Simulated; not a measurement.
Input and command of a plane-wave DFT calculation:

```yaml
crystal:
  lattice:
    - [10.224067, -1.766747, 0.0]
    - [10.224067, 1.766747, 0.0]
    - [-1.039708, 0.0, 5.88503]
  atoms:
    - { symbol: Zr, position: [0.813211, 0.813211, 0.04896] }
    - { symbol: Zr, position: [0.186789, 0.186789, 0.95104] }
    - { symbol: Zr, position: [0.684395, 0.684395, 0.450317] }
    - { symbol: Zr, position: [0.315605, 0.315605, 0.549683] }
    - { symbol: H, position: [0.781893, 0.781893, 0.38224] }
    - { symbol: H, position: [0.218107, 0.218107, 0.61776] }
    - { symbol: Br, position: [0.907195, 0.907195, 0.773051] }
    - { symbol: Br, position: [0.092805, 0.092805, 0.226949] }
    - { symbol: Br, position: [0.590621, 0.590621, 0.725815] }
    - { symbol: Br, position: [0.409379, 0.409379, 0.274185] }
basis:
  ecutwfc: 420
kpoints:
  mp_grid: { grid: [8, 8, 6] }
hamiltonian:
  xc: pbe
scf:
  occupations: { method: gaussian, width: 0.1 }
output:
  forces: true
  stress: true
  eigenvalues: true
relax:
  adjacent_minimum: "off"
  f_tol: 0.02
  max_steps: 70
  cell: { stress_tol: 0.1 }
```

```bash
dft run input.yaml --threads 2 --pin off --max-ram 5120MiB --backend cpu --events-out ev --progress --plain --runs-dir out
```

Processor: Intel(R) Xeon(R) Platinum 8488C (Sapphire Rapids), 2 threads, on a host shared with other jobs.

**Question.** Estimate time, memory and problem size.

**Answer.** About 3.3 min on 2 threads of Intel(R) Xeon(R) Platinum 8488C (Sapphire Rapids), with other jobs on the host, peak memory 1.1 GiB. It solves 49 bands at 114 k points (the mesh reduced by the symmetry that the task leaves, which can be less than the crystal's) with about 4345 plane waves (on the last cell), in 57 SCF iterations over 8 ionic steps.
